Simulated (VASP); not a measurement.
# GaAs (Pmm2) in VASP: notebook

The runs below take GaAs through single point, with PBEsol.

Program: VASP 6.6.1. These are calculated values, not measurements. Logs are shortened: lines on timing, memory, paths and dates and some standing lists are left out, and cuts for length are marked.

### Step 1. Starting point

Symmetry: Pmm2, No. 25, orthorhombic system. Conventional cell: a = 2.675 Å, b = 5.269 Å, c = 2.822 Å, α = 90.00°, β = 90.00°, γ = 90.00°. As (site symmetry mm2) is surrounded by 4 As at 2.68 to 2.82 Å and 2 Ga at 2.82 Å. Ga (site symmetry mm2) is surrounded by 4 Ga at 2.68 to 2.82 Å and 2 As at 2.82 Å.

Measurements of this composition are mostly on another form, of space group No. 216.

### Step 2. Single point, PBEsol

Contents of INCAR:

```
SYSTEM = GaAs
PREC = Accurate ; ENCUT = 800
EDIFF = 1E-6 ; ISMEAR = 0
SIGMA = 0.05 ; LREAL = .FALSE.
LASPH = .TRUE. ; NELM = 100
ALGO = Normal ; ISIF = 2
LWAVE = .FALSE. ; LCHARG = .FALSE.
GGA = PS ; NBANDS = 16
ADDGRID = .FALSE.
```

Contents of KPOINTS:

```
Automatic mesh
0
G
  9 5 8
  0 0 0
```

Contents of POSCAR:

```
GaAs
1.0
    2.6750630000      0.0000000000      0.0000000000
    0.0000000000      5.2694780000      0.0000000000
    0.0000000000      0.0000000000      2.8221000000
As Ga
1 1
Direct
    0.0000000000      0.0000000000      0.0006130000
    0.0000000000      0.5000000000      0.6493870000
```

Potentials or basis: VASP PAW PBE potentials, release 64 (As, Ga_h).

The run is started by

```console
$ cat potpaw_PBE.64/As/POTCAR potpaw_PBE.64/Ga_h/POTCAR > POTCAR
$ mpirun -np 1 vasp_std > vasp.out
```

OUTCAR:

```text
SYSTEM = GaAs
   PREC = Accurate
   ENCUT = 800
   EDIFF = 1E-6
   ISMEAR = 0
   LREAL = .FALSE.
   LASPH = .TRUE.
   NELM = 100
   ISIF = 2
   GGA = PS

 Found     75 irreducible k-points:

 Following reciprocal coordinates:
            Coordinates               Weight
  0.000000  0.000000  0.000000      1.000000
  0.111111  0.000000  0.000000      2.000000
  0.222222  0.000000  0.000000      2.000000
  0.333333  0.000000  0.000000      2.000000
  0.444444  0.000000  0.000000      2.000000
  0.000000  0.200000  0.000000      2.000000
   k-points           NKPTS =     75   k-points in BZ     NKDIM =     75   number of bands    NBANDS=     16
   number of dos      NEDOS =    301   number of ions     NIONS =      2
   total plane-waves  NPLWV =  39200
   dimension x,y,z NGX =    28 NGY =   50 NGZ =   28
   dimension x,y,z NGXF=    56 NGYF=  100 NGZF=   56
   ions per type =               1   1
   NGX,Y,Z   is equivalent  to a cutoff of  17.40, 15.77, 16.49 a.u.
   NGXF,Y,Z  is equivalent  to a cutoff of  34.80, 31.55, 32.99 a.u.
 SYSTEM =  GaAs
   PREC   = accura    normal or accurate (medium, high low for compatibility)
   ISTART =      0    job   : 0-new  1-cont  2-samecut
   ICHARG =      2    charge: 1-file 2-atom 10-const
   ISPIN  =      1    spin polarized calculation?
   LNONCOLLINEAR =      F non collinear calculations
   LSORBIT =      F    spin-orbit coupling
   LASPH  =      T    aspherical Exc in radial PAW
   ENCUT  =  800.0 eV  58.80 Ry    7.67 a.u.   6.17 12.15  6.51*2*pi/ulx,y,z
   NELM   =    100;   NELMIN=  2; NELMDL= -5     # of ELM steps
   EDIFF  = 0.1E-05   stopping-criterion for ELM
   LREAL  =      F    real-space projection
   EDIFFG = 0.1E-04   stopping-criterion for IOM
   NSW    =      0    number of steps for IOM
   IBRION =     -1    ionic relax: 0-MD 1-quasi-New 2-CG
   NFREE  =      0    steps in history (QN), initial steepest desc. (CG)
   ISIF   =      2    stress and relaxation
   ISYM   =      2    0-nonsym 1-usesym 2-fastsym
   POTIM  = 0.5000    time-step for ionic-motion
   TEBEG  =    0.0;   TEEND  =   0.0 temperature during run
   PSTRESS=    0.0 pullay stress
   NELECT =      18.0000    total number of electrons
   NUPDOWN=      -1.0000    fix difference up-down
   EMIN   =  10.00;   EMAX   =-10.00  energy-range for DOS
   EFERMI =   0.00;   METHOD = LEGACY
   ISMEAR =     0;   SIGMA  =   0.05  broadening in eV -4-tet -1-fermi 0-gaus
   EFERMI_NEDOS =   21; number of points for ismear=-14 and -15
   IALGO  =     38    algorithm
   IMIX   =      4    mixing-type and parameters
     AMIX     =   0.40;   BMIX     =  1.00
     AMIX_MAG =   1.60;   BMIX_MAG =  1.00
  volume/ion in A,a.u.               =      19.89       134.23
  Fermi-wavevector in a.u.,A,eV,Ry     =   1.256824  2.375052 21.491839  1.579606
  Thomas-Fermi vector in A             =   2.390513
   LORBIT       =      0    0 simple, 1 ext, 2 COOP (PROOUT), +10 PAW based schemes
   GGA     = PS    functional components
   LHFCALC =     F    Hartree Fock is set to
   AEXX    =    0.0000 exact exchange contribution
   IVDW    =     0    specifies the selected vdW correction
   LEPSILON=     F    determine dielectric tensor
   LRPA    =     F    only Hartree local field effects (RPA)
 non-spin polarized calculation
 Gauss-broadening in eV      SIGMA  =   0.05
  energy-cutoff  :      800.00
  volume of cell :       39.78
 maximum number of plane-waves:      2064
 NGX is ok and might be reduce to    28
   NGX = 13   NGY = 25   NGZ = 13

 number of electron      17.9999998 magnetization

 Free energy of the ion-electron system (eV)
  ---------------------------------------------------
  ext. energy  EPLUGINS =         0.00000000
  ---------------------------------------------------
  free energy    TOTEN  =        -8.26134588 eV

  energy without entropy =       -8.25821936  energy(sigma->0) =       -8.25978262

 E-fermi :   5.8535     XC(G=0): -10.6556

 val. band max:        5.8395737019   @ k =   0.1111   0.2000   0.5000
 cond. band min:       5.8638470429   @ k =   0.2222   0.2000   0.1250
 fundamental gap:      0.0242733411
 Fermi energy:         5.8535224193

 k-point     1 :       0.0000    0.0000    0.0000
  band No.  band energies     occupation
      1      -9.0738      2.00000
      2      -8.9604      2.00000
      3      -8.7037      2.00000
      4      -8.6389      2.00000
      5      -8.5875      2.00000
      6      -7.7920      2.00000
[... 8 lines left out ...]
     15      17.6240      0.00000
     16      18.1365      0.00000

 k-point     2 :       0.1111    0.0000    0.0000
  band No.  band energies     occupation
      1      -9.0305      2.00000
      2      -8.9417      2.00000
      3      -8.7013      2.00000
      4      -8.6655      2.00000
      5      -8.6072      2.00000
      6      -7.5551      2.00000
[... 8 lines left out ...]
     15      18.0638      0.00000
     16      18.4311      0.00000

 k-point     3 :       0.2222    0.0000    0.0000
  band No.  band energies     occupation
      1      -8.9630      2.00000
      2      -8.8587      2.00000
      3      -8.7317      2.00000
      4      -8.6950      2.00000
      5      -8.6566      2.00000
      6      -6.8500      2.00000
[... 8 lines left out ...]
     15      17.8128      0.00000
     16      18.7696      0.00000

 k-point     4 :       0.3333    0.0000    0.0000
  band No.  band energies     occupation
      1      -8.9325      2.00000
      2      -8.8043      2.00000
      3      -8.7252      2.00000
      4      -8.7122      2.00000
      5      -8.6881      2.00000
      6      -5.7355      2.00000
[... 8 lines left out ...]
     15      18.9481      0.00000
     16      19.7877      0.00000

 k-point     5 :       0.4444    0.0000    0.0000
  band No.  band energies     occupation
      1      -8.9184      2.00000
      2      -8.8505      2.00000
      3      -8.7481      2.00000
      4      -8.6835      2.00000
      5      -8.6351      2.00000
      6      -4.5332      2.00000
[... 8 lines left out ...]
     15      20.0382      0.00000
     16      20.3207      0.00000

 k-point     6 :       0.0000    0.2000    0.0000
  band No.  band energies     occupation
      1      -9.0719      2.00000
      2      -8.9443      2.00000
      3      -8.7049      2.00000
      4      -8.6390      2.00000
      5      -8.5875      2.00000
      6      -7.7247      2.00000
[... 8 lines left out ...]
     15      17.2250      0.00000
     16      18.3509      0.00000

 [... further k-points ...]

------------------------ aborting loop because EDIFF is reached ----------------------------------------

  FORCE on cell =-STRESS in cart. coord.  units (eV):
  Direction    XX          YY          ZZ          XY          YZ          ZX
  --------------------------------------------------------------------------------------
  -------------------------------------------------------------------------------------
  Total       -0.8198320     -0.6337669     -1.0969199      0.0000000      0.0000000      0.0000000
  in kB      -33.0188134    -25.5250223    -44.1785523      0.0000000      0.0000000      0.0000000
  external PRESSURE =     -34.2407960 kB  Pullay stress =       0.0000000 kB

 VOLUME and BASIS-vectors are now :
 -----------------------------------------------------------------------------
  energy-cutoff  :      800.00
  volume of cell :       39.78
      direct lattice vectors                 reciprocal lattice vectors
     2.675063000  0.000000000  0.000000000     0.373822972  0.000000000  0.000000000
     0.000000000  5.269478000  0.000000000     0.000000000  0.189772118  0.000000000
     0.000000000  0.000000000  2.822100000     0.000000000  0.000000000  0.354346054

 POSITION                                       TOTAL-FORCE (eV/Angst)
 -----------------------------------------------------------------------------------
      0.00000      0.00000      0.00173         0.000000      0.000000     -0.085641
      0.00000      2.63474      1.83264         0.000000      0.000000      0.085641
 -----------------------------------------------------------------------------------
    total drift:                               -0.000000      0.000000      0.001107

  FREE ENERGIE OF THE ION-ELECTRON SYSTEM (eV)
  ---------------------------------------------------
  free  energy   TOTEN  =        -8.2613458838 eV

  energy  without entropy=       -8.2582193566  energy(sigma->0) =       -8.25978262
```

OSZICAR:

```text
N       E                     dE             d eps       ncg     rms          rms(c)
DAV:   1     0.119880072138E+03    0.11988E+03   -0.12169E+04  2400   0.185E+03
DAV:   2    -0.154253581867E+01   -0.12142E+03   -0.11668E+03  2552   0.380E+02
DAV:   3    -0.817744468541E+01   -0.66349E+01   -0.65363E+01  3232   0.796E+01
DAV:   4    -0.830339048616E+01   -0.12595E+00   -0.12588E+00  2872   0.116E+01
DAV:   5    -0.830756273971E+01   -0.41723E-02   -0.41721E-02  3312   0.191E+00    0.226E+00
DAV:   6    -0.826819989353E+01    0.39363E-01   -0.89602E-02  3256   0.598E+00    0.126E+00
DAV:   7    -0.826228979689E+01    0.59101E-02   -0.96482E-03  3328   0.134E+00    0.461E-01
DAV:   8    -0.826141506485E+01    0.87473E-03   -0.17486E-03  3224   0.563E-01    0.813E-02
DAV:   9    -0.826134629361E+01    0.68771E-04   -0.22206E-04  2880   0.136E-01    0.332E-02
DAV:  10    -0.826134596707E+01    0.32654E-06   -0.26866E-05  2944   0.413E-02    0.490E-03
DAV:  11    -0.826134588384E+01    0.83233E-07   -0.16996E-06  2576   0.119E-02
   1 F= -.82613459E+01 E0= -.82597826E+01  d E =-.312653E-02
```

Wall time 28 s (1 thread of Intel Xeon 6975P-C (Granite Rapids), shared host); peak memory 0.25 GiB.

These settings aren't checked as converged: the numbers below hold their error.

What came out:

* Free energy: -8.2613 eV
* Pressure: -3.4 GPa
* Largest force: 0.086 eV/Å
* Band gap on the k mesh: none (metal or under the smearing width)

Caveat: the PAW data sets were made with another functional, which shifts forces and pressure a little.

### Step 3. Single point, PBEsol

INCAR is that of step 2.

KPOINTS is that of step 2.

Contents of POSCAR:

```
GaAs
1.0
    2.6750630000      0.0000000000      0.0000000000
    0.0000000000      5.2694780000      0.0000000000
    0.0000000000      0.0000000000      2.8221000000
As Ga
1 1
Direct
    0.0141310000      0.0026390000     -0.0361220000
   -0.0024510000      0.4976780000      0.6388620000
```

Potentials or basis: VASP PAW PBE potentials, release 64 (As, Ga_h).

The run is started by

```console
$ cat potpaw_PBE.64/As/POTCAR potpaw_PBE.64/Ga_h/POTCAR > POTCAR
$ mpirun -np 1 vasp_std > vasp.out
```

OUTCAR:

```text
SYSTEM = GaAs
   PREC = Accurate
   ENCUT = 800
   EDIFF = 1E-6
   ISMEAR = 0
   LREAL = .FALSE.
   LASPH = .TRUE.
   NELM = 100
   ISIF = 2
   GGA = PS

 Found    181 irreducible k-points:

 Following reciprocal coordinates:
            Coordinates               Weight
  0.000000  0.000000  0.000000      1.000000
  0.111111  0.000000  0.000000      2.000000
  0.222222  0.000000  0.000000      2.000000
  0.333333  0.000000  0.000000      2.000000
  0.444444  0.000000  0.000000      2.000000
  0.000000  0.200000  0.000000      2.000000
   k-points           NKPTS =    181   k-points in BZ     NKDIM =    181   number of bands    NBANDS=     16
   number of dos      NEDOS =    301   number of ions     NIONS =      2
   total plane-waves  NPLWV =  39200
   dimension x,y,z NGX =    28 NGY =   50 NGZ =   28
   dimension x,y,z NGXF=    56 NGYF=  100 NGZF=   56
   ions per type =               1   1
   NGX,Y,Z   is equivalent  to a cutoff of  17.40, 15.77, 16.49 a.u.
   NGXF,Y,Z  is equivalent  to a cutoff of  34.80, 31.55, 32.99 a.u.
 SYSTEM =  GaAs
   PREC   = accura    normal or accurate (medium, high low for compatibility)
   ISTART =      0    job   : 0-new  1-cont  2-samecut
   ICHARG =      2    charge: 1-file 2-atom 10-const
   ISPIN  =      1    spin polarized calculation?
   LNONCOLLINEAR =      F non collinear calculations
   LSORBIT =      F    spin-orbit coupling
   LASPH  =      T    aspherical Exc in radial PAW
   ENCUT  =  800.0 eV  58.80 Ry    7.67 a.u.   6.17 12.15  6.51*2*pi/ulx,y,z
   NELM   =    100;   NELMIN=  2; NELMDL= -5     # of ELM steps
   EDIFF  = 0.1E-05   stopping-criterion for ELM
   LREAL  =      F    real-space projection
   EDIFFG = 0.1E-04   stopping-criterion for IOM
   NSW    =      0    number of steps for IOM
   IBRION =     -1    ionic relax: 0-MD 1-quasi-New 2-CG
   NFREE  =      0    steps in history (QN), initial steepest desc. (CG)
   ISIF   =      2    stress and relaxation
   ISYM   =      2    0-nonsym 1-usesym 2-fastsym
   POTIM  = 0.5000    time-step for ionic-motion
   TEBEG  =    0.0;   TEEND  =   0.0 temperature during run
   PSTRESS=    0.0 pullay stress
   NELECT =      18.0000    total number of electrons
   NUPDOWN=      -1.0000    fix difference up-down
   EMIN   =  10.00;   EMAX   =-10.00  energy-range for DOS
   EFERMI =   0.00;   METHOD = LEGACY
   ISMEAR =     0;   SIGMA  =   0.05  broadening in eV -4-tet -1-fermi 0-gaus
   EFERMI_NEDOS =   21; number of points for ismear=-14 and -15
   IALGO  =     38    algorithm
   IMIX   =      4    mixing-type and parameters
     AMIX     =   0.40;   BMIX     =  1.00
     AMIX_MAG =   1.60;   BMIX_MAG =  1.00
  volume/ion in A,a.u.               =      19.89       134.23
  Fermi-wavevector in a.u.,A,eV,Ry     =   1.256824  2.375052 21.491839  1.579606
  Thomas-Fermi vector in A             =   2.390513
   LORBIT       =      0    0 simple, 1 ext, 2 COOP (PROOUT), +10 PAW based schemes
   GGA     = PS    functional components
   LHFCALC =     F    Hartree Fock is set to
   AEXX    =    0.0000 exact exchange contribution
   IVDW    =     0    specifies the selected vdW correction
   LEPSILON=     F    determine dielectric tensor
   LRPA    =     F    only Hartree local field effects (RPA)
 non-spin polarized calculation
 Gauss-broadening in eV      SIGMA  =   0.05
  energy-cutoff  :      800.00
  volume of cell :       39.78
 maximum number of plane-waves:      2064
 NGX is ok and might be reduce to    28
   NGX = 13   NGY = 25   NGZ = 13

 number of electron      18.0000000 magnetization

 Free energy of the ion-electron system (eV)
  ---------------------------------------------------
  ext. energy  EPLUGINS =         0.00000000
  ---------------------------------------------------
  free energy    TOTEN  =        -8.26699185 eV

  energy without entropy =       -8.26430847  energy(sigma->0) =       -8.26565016

 E-fermi :   5.8500     XC(G=0): -10.6521

 val. band max:        5.8327396475   @ k =   0.3333   0.0000   0.2500
 cond. band min:       5.8547784831   @ k =   0.3333  -0.4000  -0.1250
 fundamental gap:      0.0220388355
 Fermi energy:         5.8499942205

 k-point     1 :       0.0000    0.0000    0.0000
  band No.  band energies     occupation
      1      -9.0827      2.00000
      2      -8.9719      2.00000
      3      -8.7095      2.00000
      4      -8.6463      2.00000
      5      -8.5961      2.00000
      6      -7.7951      2.00000
[... 8 lines left out ...]
     15      17.6406      0.00000
     16      18.1393      0.00000

 k-point     2 :       0.1111    0.0000    0.0000
  band No.  band energies     occupation
      1      -9.0390      2.00000
      2      -8.9529      2.00000
      3      -8.7070      2.00000
      4      -8.6730      2.00000
      5      -8.6158      2.00000
      6      -7.5588      2.00000
[... 8 lines left out ...]
     15      18.0963      0.00000
     16      18.4165      0.00000

 k-point     3 :       0.2222    0.0000    0.0000
  band No.  band energies     occupation
      1      -8.9709      2.00000
      2      -8.8695      2.00000
      3      -8.7393      2.00000
      4      -8.7007      2.00000
      5      -8.6652      2.00000
      6      -6.8545      2.00000
[... 8 lines left out ...]
     15      18.0344      0.00000
     16      18.7858      0.00000

 k-point     4 :       0.3333    0.0000    0.0000
  band No.  band energies     occupation
      1      -8.9401      2.00000
      2      -8.8120      2.00000
      3      -8.7356      2.00000
      4      -8.7208      2.00000
      5      -8.6937      2.00000
      6      -5.7404      2.00000
[... 8 lines left out ...]
     15      19.1722      0.00000
     16      19.8055      0.00000

 k-point     5 :       0.4444    0.0000    0.0000
  band No.  band energies     occupation
      1      -8.9257      2.00000
      2      -8.8582      2.00000
      3      -8.7567      2.00000
      4      -8.6892      2.00000
      5      -8.6454      2.00000
      6      -4.5380      2.00000
[... 8 lines left out ...]
     15      20.1177      0.00000
     16      20.3467      0.00000

 k-point     6 :       0.0000    0.2000    0.0000
  band No.  band energies     occupation
      1      -9.0808      2.00000
      2      -8.9544      2.00000
      3      -8.7109      2.00000
      4      -8.6464      2.00000
      5      -8.5961      2.00000
      6      -7.7285      2.00000
[... 8 lines left out ...]
     15      17.2541      0.00000
     16      18.2983      0.00000

 [... further k-points ...]

------------------------ aborting loop because EDIFF is reached ----------------------------------------

  FORCE on cell =-STRESS in cart. coord.  units (eV):
  Direction    XX          YY          ZZ          XY          YZ          ZX
  --------------------------------------------------------------------------------------
  -------------------------------------------------------------------------------------
  Total       -0.8070558     -0.4848168     -1.1665486     -0.0016737     -0.0368619      0.0212688
  in kB      -32.5042489    -19.5260410    -46.9828570     -0.0674099     -1.4846181      0.8566035
  external PRESSURE =     -33.0043823 kB  Pullay stress =       0.0000000 kB

 VOLUME and BASIS-vectors are now :
 -----------------------------------------------------------------------------
  energy-cutoff  :      800.00
  volume of cell :       39.78
      direct lattice vectors                 reciprocal lattice vectors
     2.675063000  0.000000000  0.000000000     0.373822972  0.000000000  0.000000000
     0.000000000  5.269478000  0.000000000     0.000000000  0.189772118  0.000000000
     0.000000000  0.000000000  2.822100000     0.000000000  0.000000000  0.354346054

 POSITION                                       TOTAL-FORCE (eV/Angst)
 -----------------------------------------------------------------------------------
      0.03780      0.01391      2.72016        -0.014044     -0.055421     -0.086081
      2.66851      2.62250      1.80293         0.014044      0.055421      0.086081
 -----------------------------------------------------------------------------------
    total drift:                                0.000270     -0.001768      0.000705

  FREE ENERGIE OF THE ION-ELECTRON SYSTEM (eV)
  ---------------------------------------------------
  free  energy   TOTEN  =        -8.2669918516 eV

  energy  without entropy=       -8.2643084713  energy(sigma->0) =       -8.26565016
```

stdout:

```text
POSCAR found type information on POSCAR AsGa
 POSCAR found :  2 types and       2 ions
 scaLAPACK will be used
 -----------------------------------------------------------------------------
|                                                                             |
|                                                                             |
|     You enforced a specific xc type in the INCAR file but a different       |
|     I HOPE YOU KNOW WHAT YOU ARE DOING!                                     |
|                                                                             |
 -----------------------------------------------------------------------------

 LDA part: xc-table for (Slater+PW92), standard interpolation
 POSCAR, INCAR and KPOINTS ok, starting setup
 FFT: planning ... GRIDC
 FFT: planning ... GRID_SOFT
 FFT: planning ... GRID
 WAVECAR not read
 entering main loop
```

Wall time 65 s (1 thread of Intel Xeon 6975P-C (Granite Rapids), shared host); peak memory 0.35 GiB.

These settings aren't checked as converged: the numbers below hold their error.

Results:

- Free energy: -8.2670 eV
- Pressure: -3.3 GPa
- Largest force: 0.103 eV/Å
- Band gap on the k mesh: none (metal or under the smearing width)

Caveat: the PAW data sets were made with another functional, which shifts forces and pressure a little.

(Part 1 of 3 ends here.)
